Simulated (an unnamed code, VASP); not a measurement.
InHO2 in VASP and in the unnamed code

INCAR

```
ALGO = Normal
EDIFF = 1E-6
ENCUT = 520
GGA = PE
ISIF = 2
ISMEAR = 0
LASPH = T
LCHARG = F
LREAL = F
LWAVE = F
NBANDS = 36
NELM = 100
PREC = Accurate
SIGMA = 0.01
```

Contents of KPOINTS:

```
k-points
0
Gamma
  5 4 3
```

Contents of POSCAR:

```
InHO2
1.0
    3.2700000000      0.0000000000      0.0000000000
    0.0000000000      4.5600000000      0.0000000000
    0.0000000000      0.0000000000      5.2600000000
In H O
2 2 4
Direct
    0.0000000000      0.7356200000      0.0000000000
    0.5000000000      0.2643800000      0.5000000000
    0.0000000000      0.7870000000      0.4800000000
    0.5000000000      0.2130000000      0.9800000000
    0.0000000000      0.9820000000      0.3640000000
    0.5000000000      0.0180000000      0.8640000000
    0.0000000000      0.5220000000      0.6380000000
    0.5000000000      0.4780000000      0.1380000000
```

Input for the unnamed code:

```yaml
crystal:
  lattice:
    - [3.27, 0.0, 0.0]
    - [0.0, 4.56, 0.0]
    - [0.0, 0.0, 5.26]
  atoms:
    - { symbol: In, position: [0.0, 0.73562, 0.0] }
    - { symbol: In, position: [0.5, 0.26438, 0.5] }
    - { symbol: H, position: [0.0, 0.787, 0.48] }
    - { symbol: H, position: [0.5, 0.213, 0.98] }
    - { symbol: O, position: [0.0, 0.982, 0.364] }
    - { symbol: O, position: [0.5, 0.018, 0.864] }
    - { symbol: O, position: [0.0, 0.522, 0.638] }
    - { symbol: O, position: [0.5, 0.478, 0.138] }
kpoints:
  mp_grid:
    grid: [5, 4, 3]
hamiltonian:
  xc: pbe
scf:
  occupations:
    method: fixed
  mixing:
    preconditioner: none
  eigensolver:
    kind: davidson
output:
  forces: true
  stress: true
basis:
  precision: f64
```

Alike in both runs: task single point; functional PBE; k mesh 5 × 4 × 3; no spin polarisation.

|  | VASP | unnamed code |
| --- | --- | --- |
| version | VASP 6.6.1 | unnamed code |
| potentials or method | VASP PAW PBE potentials, release 64 (In_d, H, O) | plane waves, PAW |
| plane-wave cutoff (eV) | 520 | 420 |
| occupations | gaussian, width 0.01 eV | fixed |
| valence electrons in the cell | 52 | 52 |

|  | VASP | unnamed code | unnamed code less VASP |
| --- | --- | --- | --- |
| pressure (GPa) | 8.0 | 7.6 | -0.40 |
| largest component of the traceless stress (GPa) | 2.12 | 2.14 | +0.019 |
| rms of the force components (eV/Å) | 0.254 | 0.272 | +0.0183 |

Atom by atom the forces differ by 0.035 eV/Å (rms over components).

Caveats: spin-orbit coupling is left out, which moves the levels of the heavy elements. PBE gaps usually lie below the measured ones, often by a third to a half.
